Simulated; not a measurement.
BP: a jump of Na

Level of theory: DFT PBE, scalar-relativistic, plane waves, PAW. Settings: 420 eV cutoff, 2×2×2 k-mesh, shifted by half a step, Gaussian smearing of 0.02 eV, no spin polarisation.

In a supercell of 32 host sites with charge +1, interstitial Na hops to an equivalent place, moving 3.22 Å between the relaxed ends. Climbing-image nudged elastic band at fixed cell with images 0 (start) to 4 (end), the path measured over all atoms, converged to 0.05 eV/Å; the order of the saddle wasn't checked, and the small cell leaves errors of about a tenth of an eV.

Command:

```bash
dft run input.yaml --threads 4 --pin off --max-ram 10240MiB --backend cpu --events-out ev --progress --plain --runs-dir out
```

Input:

```yaml
crystal:
  lattice:
    - [4.5481927942, 4.5481927942, 4.5481927942]
    - [-4.5481927942, 4.5481927942, -4.5481927942]
    - [-4.5481927942, -4.5481927942, 4.5481927942]
  atoms:
    - { symbol: B, position: [0.5000019941, 0.2573672896, 0.2573677854] }
    - { symbol: B, position: [0.4999997189, 1.5e-07, 0.4851399787] }
    - { symbol: B, position: [0.7573669201, 1.9567e-06, 0.2573675545] }
    - { symbol: B, position: [0.4999988765, 0.7426348751, 0.7426341381] }
    - { symbol: B, position: [0.7500003238, 0.7500005432, 0.5000007005] }
    - { symbol: B, position: [3.144e-07, 0.7499995424, 0.2499993079] }
    - { symbol: B, position: [0.4999999417, 0.4851412202, 8.935e-07] }
    - { symbol: B, position: [0.7500001056, 0.5000005108, 0.7500005769] }
    - { symbol: B, position: [0.0148643322, 0.5148648407, 0.5148655966] }
    - { symbol: B, position: [0.2499998599, 0.5000004022, 0.2499996339] }
    - { symbol: B, position: [0.757367389, 0.257367499, 1.6729e-06] }
    - { symbol: B, position: [4.488e-07, 0.2499994789, 0.7500000267] }
    - { symbol: B, position: [0.2500003219, 0.2500000417, 0.5000007511] }
    - { symbol: B, position: [-0.0148587228, 4.681e-07, 9.876e-07] }
    - { symbol: B, position: [0.2426358885, -9.333e-07, 0.7426345416] }
    - { symbol: B, position: [0.242636651, 0.7426360416, -4.392e-07] }
    - { symbol: P, position: [0.2248624813, -1.5866e-06, -1.2142e-06] }
    - { symbol: P, position: [0.2470334026, 0.747033376, 0.2479509127] }
    - { symbol: P, position: [0.4999986535, 0.7248625584, -1.402e-06] }
    - { symbol: P, position: [0.2520478739, 0.499080779, 0.4990807061] }
    - { symbol: P, position: [0.4999999012, 0.5009197577, 0.252967426] }
    - { symbol: P, position: [0.7529666312, 0.5009199243, -2.67e-08] }
    - { symbol: P, position: [0.2470336415, 0.2479516305, 0.7470338173] }
    - { symbol: P, position: [0.5000000583, 0.2529672091, 0.5009201492] }
    - { symbol: P, position: [0.7751436423, 0.2751435671, 0.2751444215] }
    - { symbol: P, position: [0.0009199897, 0.2529670979, -1.595e-07] }
    - { symbol: P, position: [0.4999983838, -2.0573e-06, 0.7248606042] }
    - { symbol: P, position: [0.7529668011, -4.17e-08, 0.5009199938] }
    - { symbol: P, position: [0.0009196644, -3.196e-07, 0.2529674984] }
    - { symbol: P, position: [0.7479520345, 0.7470334668, 0.747033672] }
    - { symbol: P, position: [-0.0009185099, 0.7520487561, 0.4990810752] }
    - { symbol: P, position: [-0.0009178229, 0.4990818464, 0.7520501226] }
    - { symbol: Na, position: [0.5000058702, 6.7407e-06, 4.9047e-06] }
total_charge: 1
basis:
  ecutwfc: 420
  xc_grid: 2
kpoints:
  mp_grid: { grid: [2, 2, 2], shift: [0.5, 0.5, 0.5] }
hamiltonian:
  xc: pbe
scf:
  occupations: { method: gaussian, width: 0.02 }
output:
  forces: true
neb:
  images: 3
  f_tol: 0.05
  max_iterations: 70
  order_check: false
  final_atoms:
    - { symbol: B, position: [0.507367389, 0.257367499, 0.2500016729] }
    - { symbol: B, position: [0.5073669201, 1.9567e-06, 0.5073675545] }
    - { symbol: B, position: [0.7351412772, 4.681e-07, 0.2500009876] }
    - { symbol: B, position: [0.5000003238, 0.7500005432, 0.7500007005] }
    - { symbol: B, position: [0.7500003144, 0.7499995424, 0.4999993079] }
    - { symbol: B, position: [-0.007363349, 0.7426360416, 0.2499995608] }
    - { symbol: B, position: [0.5000001056, 0.5000005108, 5.769e-07] }
    - { symbol: B, position: [0.7648643322, 0.5148648407, 0.7648655966] }
    - { symbol: B, position: [-1.401e-07, 0.5000004022, 0.4999996339] }
    - { symbol: B, position: [0.2499999417, 0.4851412202, 0.2500008935] }
    - { symbol: B, position: [0.7500004488, 0.2499994789, 2.67e-08] }
    - { symbol: B, position: [3.219e-07, 0.2500000417, 0.7500007511] }
    - { symbol: B, position: [0.2500019941, 0.2573672896, 0.5073677854] }
    - { symbol: B, position: [-0.0073641115, -9.333e-07, -0.0073654584] }
    - { symbol: B, position: [0.2499997189, 1.5e-07, 0.7351399787] }
    - { symbol: B, position: [0.2499988765, 0.7426348751, -0.0073658619] }
    - { symbol: P, position: [0.2499983838, -2.0573e-06, -0.0251393958] }
    - { symbol: P, position: [0.2499986535, 0.7248625584, 0.249998598] }
    - { symbol: P, position: [0.4979520345, 0.7470334668, -0.002966328] }
    - { symbol: P, position: [0.2499999012, 0.5009197577, 0.502967426] }
    - { symbol: P, position: [0.5029666312, 0.5009199243, 0.2499999733] }
    - { symbol: P, position: [0.7490821771, 0.4990818464, 0.0020501226] }
    - { symbol: P, position: [0.2500000583, 0.2529672091, 0.7509201492] }
    - { symbol: P, position: [0.5251436423, 0.2751435671, 0.5251444215] }
    - { symbol: P, position: [0.7509199897, 0.2529670979, 0.2499998405] }
    - { symbol: P, position: [-0.0029663585, 0.2479516305, -0.0029661827] }
    - { symbol: P, position: [0.5029668011, -4.17e-08, 0.7509199938] }
    - { symbol: P, position: [0.7509196644, -3.196e-07, 0.5029674984] }
    - { symbol: P, position: [-0.0251375187, -1.5866e-06, 0.2499987858] }
    - { symbol: P, position: [0.7490814901, 0.7520487561, 0.7490810752] }
    - { symbol: P, position: [-0.0029665974, 0.747033376, 0.4979509127] }
    - { symbol: P, position: [0.0020478739, 0.499080779, 0.7490807061] }
    - { symbol: Na, position: [0.2500058702, 6.7407e-06, 0.2500049047] }
```

Course of the band:

```csv
iteration,largest band force (eV/Å),climbing image,energies over image 0 (eV)
1,53.423,none,0.000 7.630 20.926 7.630 0.000
2,31.676,none,0.000 3.876 11.016 3.876 0.000
3,16.822,none,0.000 1.774 4.290 1.774 0.000
4,8.540,none,0.000 1.366 1.390 1.366 0.000
5,4.502,none,0.000 1.272 0.082 1.272 0.000
6,2.174,none,0.000 1.255 -0.672 1.255 0.000
7,0.627,none,0.000 1.229 -0.839 1.229 0.000
8,0.569,1,0.000 1.230 -0.867 1.230 0.000
9,0.193,1,0.000 1.258 -0.847 1.205 0.000
10,0.024,1,0.000 1.257 -0.848 1.201 0.000
```

Final band:

```
image path (Å) E − E(0) (eV) Na x (Å) Na y (Å) Na z (Å) force on Na (eV/Å)
    0      0.00          0.000     2.274     2.274     2.274                0.00
    1      0.98          1.257     1.752     1.752     2.778                0.00
    2      2.07         -0.848     1.176     1.176     3.371                0.58
    3      3.17          1.201     0.592     0.592     2.851                0.88
    4      4.26          0.000     0.000     0.000     2.274                0.00
```

Barrier 1.26 eV. An image lies below the start, so the start isn't the lowest place along this path. The run took 2.6 min on 4 threads of AMD EPYC 7B13 (Zen 3), with other jobs on the host, peak memory 1.6 GiB.